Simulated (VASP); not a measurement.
A run of VASP 6.6.1 is set up as follows.

Contents of INCAR:

```
ALGO = Fast ; EDIFF = 1E-7
ENCUT = 520 ; GGA = PE
ISIF = 2 ; ISMEAR = -1
LASPH = True ; LCHARG = False
LREAL = Auto ; LWAVE = False
NBANDS = 34 ; NELM = 100
PREC = Accurate ; SIGMA = 0.02
```

KPOINTS

```
k-points
0
Gamma
  8 8 8
```

The input POSCAR:

```
LiH2N
1.0
   -2.5215500000      2.5215500000      5.1131000000
    2.5215500000     -2.5215500000      5.1131000000
    2.5215500000      2.5215500000     -5.1131000000
Li H N
4 8 4
Direct
    0.4945281400     -0.0054718600      0.5000000000
    1.0054718600      0.5054718600      0.5000000000
    0.0000000000      0.0000000000      0.0000000000
    0.2500000000      0.7500000000      0.5000000000
    0.5368056952      0.4670400293      0.2511720258
    0.5329599707      0.7841319965      0.0697656659
    0.2158680035      0.2856336694      0.7488279742
    0.7143663306      0.4631943048      0.9302343341
    0.6858753869      0.5768315103      0.6504325145
    0.4231684897      0.0736010042      0.1090438766
    0.9263989958      0.0354428723      0.3495674855
    0.9645571277      0.3141246131      0.8909561234
    0.6369087948      0.6561855928      0.5239030292
    0.3438144072      0.8677174365      0.9807232020
    0.1322825635      0.1130057655      0.4760969708
    0.8869942345      0.3630912052      0.0192767980
```

Potentials or basis: VASP PAW PBE potentials, release 64 (Li_sv, H, N).

Command:

```bash
$ cat potpaw_PBE.64/Li_sv/POTCAR potpaw_PBE.64/H/POTCAR potpaw_PBE.64/N/POTCAR > POTCAR
$ mpirun -np 1 vasp_std > vasp.out
```

Predict the band gap on the k mesh.

3.25 eV, indirect (least direct gap 3.42 eV).

What does it give for the largest force?

0.024 eV/Å.

Forces on the atoms (eV/Å):
```
Li   0.000  0.000  0.008
Li   0.000  0.000 -0.008
Li   0.000  0.000  0.000
Li   0.000  0.000  0.000
H   -0.005 -0.008  0.012
H   -0.008  0.005 -0.012
H    0.005  0.008  0.012
H    0.008 -0.005 -0.012
H    0.013  0.017 -0.011
H    0.017 -0.013  0.011
H   -0.013 -0.017 -0.011
H   -0.017  0.013  0.011
N   -0.009  0.001  0.007
N    0.001  0.009 -0.007
N    0.009 -0.001  0.007
N   -0.001 -0.009 -0.007
```

 As with any semilocal functional, this PBE gap is likely too small.

Timing: the PBE single point behind this (16 atoms in its input) took 25 min of wall time on one MPI rank of Intel Xeon Platinum 8488C (Sapphire Rapids). The host was shared with other jobs, which can slow a run.
